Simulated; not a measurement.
## Elastic constants of BP at 11 GPa (stress–strain coefficients): input and output

All numbers below come from DFT PBE, scalar-relativistic, plane waves, PAW.

Launched with:
```bash
dft run input.yaml --threads 1 --pin off --max-ram 3072MiB --backend cpu --events-out ev --progress --plain --runs-dir out
```

Input (bare energies are in eV):
```yaml
crystal:
  lattice:
    - [3.1351483386, 0.0, 0.0]
    - [-1.5675741693, 2.7151181058, 0.0]
    - [0.0, 0.0, 5.2025520406]
  atoms:
    - { symbol: B, position: [0.6666666667, 0.3333333333, 0.5005822362] }
    - { symbol: B, position: [0.3333333333, 0.6666666667, 0.0005822362] }
    - { symbol: P, position: [0.6666666667, 0.3333333333, 0.8744177638] }
    - { symbol: P, position: [0.3333333333, 0.6666666667, 0.3744177638] }
basis:
  ecutwfc: 420
kpoints:
  mp_grid: { grid: [12, 12, 6] }
hamiltonian:
  xc: pbe
scf:
  occupations: { method: fixed }
output:
  forces: true
  stress: true
  eigenvalues: true
  polarization: {}
elastic:
  mode: relaxed_ion
  stencil: two_point
```

From the output:
```
--- Elastic constants: 3 strain directions × 2 members + reference (group order 12) ---
  dense FFT box of the reference and of every strained cell: 24×24×36
  strains applied: 11, 33, 23; error gains: componentwise 1.00 (the most a stress slope's error grows in a printed constant), spectral 1.41 (1 for all six strains in a standard setting)
  C = ∂σ_k/∂η_j (tension-positive GPa; Voigt order 11 22 33 23 13 12):
       465.040     88.827     48.163      0.000      0.000     -0.000
        88.827    465.040     48.163      0.000      0.000     -0.000
        48.191     48.191    526.489      0.000      0.000      0.000
         0.000      0.000      0.000    141.125      0.000      0.000
        -0.000      0.000      0.000      0.000    141.125     -0.000
         0.000     -0.000     -0.000      0.000      0.000    188.107
  reference stress σ⁰ (GPa):    -11.000    -11.000    -10.999      0.000      0.000     -0.000
  C* (energy form; C + prestress term) asymmetry max|C*_kj − C*_jk| = 2.824e-2 GPa — a small one proves nothing (zero by symmetry where the batch's group is 432, −43m or m−3m); a large one is finite-difference/SCF noise where every solve ...
  moduli (Voigt/Reuss/Hill, GPa): K = 202.99/202.92/202.96   G = 178.83/172.13/175.48   E = 408.66   ν = 0.164
  mechanically stable: yes (min eigenvalue of sym C = 141.12 GPa)
  e, the proper piezoelectric tensor (elastic.mode: relaxed_ion; C/m²; rows x y z; Voigt order 11 22 33 23 13 12):
      -0.00000    0.00000    0.00000    0.00000    0.11944   -0.00000
       0.00000   -0.00000   -0.00000    0.11944    0.00000    0.00000
       0.15535    0.15535   -0.34583    0.00000    0.00000    0.00000
  ±, each entry's uncertainty from the finite density of the strings (C/m²), an estimate: the size of the correction for it that the entry includes:
       0.00000    0.00000    0.00000    0.00000    0.00240    0.00000
       0.00000    0.00000    0.00000    0.00240    0.00000    0.00000
       0.00001    0.00001    0.00435    0.00000    0.00000    0.00000
  the group's symmetry takes up to 4.2e-7 C/m² out of the measured responses: error of the strings' finite density and of the mesh across them, as far as it breaks the symmetry (raise kpoints.mp_grid and any string_points); the largest step ...
  strain η (Voigt 11):  stress-route row diagonal C_11 = 465.04 GPa, energy-path curvature d²(F+E_count+ΔE)/dδ²/Ω₀ = 465.11 GPa
         δ    σ_11 (GPa) F (eV) n_scf n_hpsi n_pw
    -2.000e-3     -11.9347       -1824.7539867       8   35220    881   relax 4 steps, max|allowed force component| 2.58e-5 eV/Å
     2.000e-3     -10.0745       -1824.7661488       8   36697    881   relax 4 steps, max|allowed force component| 2.99e-6 eV/Å
  strain η (Voigt 33):  stress-route row diagonal C_33 = 526.49 GPa, energy-path curvature d²(F+E_count+ΔE)/dδ²/Ω₀ = 526.31 GPa
         δ    σ_33 (GPa) F (eV) n_scf n_hpsi n_pw
    -2.000e-3     -12.0581       -1824.7539512       8   16137    881   relax 3 steps, max|allowed force component| 1.70e-5 eV/Å
     2.000e-3      -9.9522       -1824.7661030       8   15651    881   relax 3 steps, max|allowed force component| 1.57e-5 eV/Å
  strain η (Voigt 23):  stress-route row diagonal C_44 = 141.12 GPa, energy-path curvature d²(F+E_count+ΔE)/dδ²/Ω₀ = 146.60 GPa
         δ    σ_23 (GPa) F (eV) n_scf n_hpsi n_pw
    -2.000e-3      -0.2822       -1824.7602424       9   52033    881   relax 3 steps, max|allowed force component| 6.20e-6 eV/Å
     2.000e-3       0.2822       -1824.7602424       9   54476    881   relax 3 steps, max|allowed force component| 6.21e-6 eV/Å
--- Formal polarisation (Berry phase): one branch of a lattice of values; only differences between neighbouring runs are physical ---
  axis mesh electronic ionic p = total spread (rad) least overlap resolved gap  δp at fixed H ≤   (phases in cycles; p mod 1; gap in eV; gap and δp judge the states as solved, not the mesh's step, its ...
  b1    12×12×6         0.00000000     8.00000000     8.00000000      0.000000         0.9214        2.7554           4.6e-6
  b2    12×12×6         0.00000000     8.00000000     8.00000000      0.000000         0.9214        2.7554           4.6e-6
  b3    12×12×6         0.01102237     7.74767106     7.75869342      0.178958         0.9010        2.7554           2.8e-6
  quantum along a1:   0.07079374 e/Å² =   113.424072 µC/cm²
  quantum along a2:   0.07079374 e/Å² =   113.424072 µC/cm²
  quantum along a3:   0.11747709 e/Å² =   188.219049 µC/cm²
  P = (  0.28317495,   0.49047340,   0.91146872) e/Å² = (  453.696288,   785.825022,  1460.333894) µC/cm²  (mod the quanta)
```

It took 100 s on 1 thread of AMD EPYC 9R45 96-Core Processor (Zen 5), with other jobs on the host, peak memory 0.54 GiB.

Other phases may be more stable at this pressure. The bands were filled as in an insulator; under compression the gap may have closed between mesh points.

This wurtzite form isn't the usual stable structure of the compound at low pressure.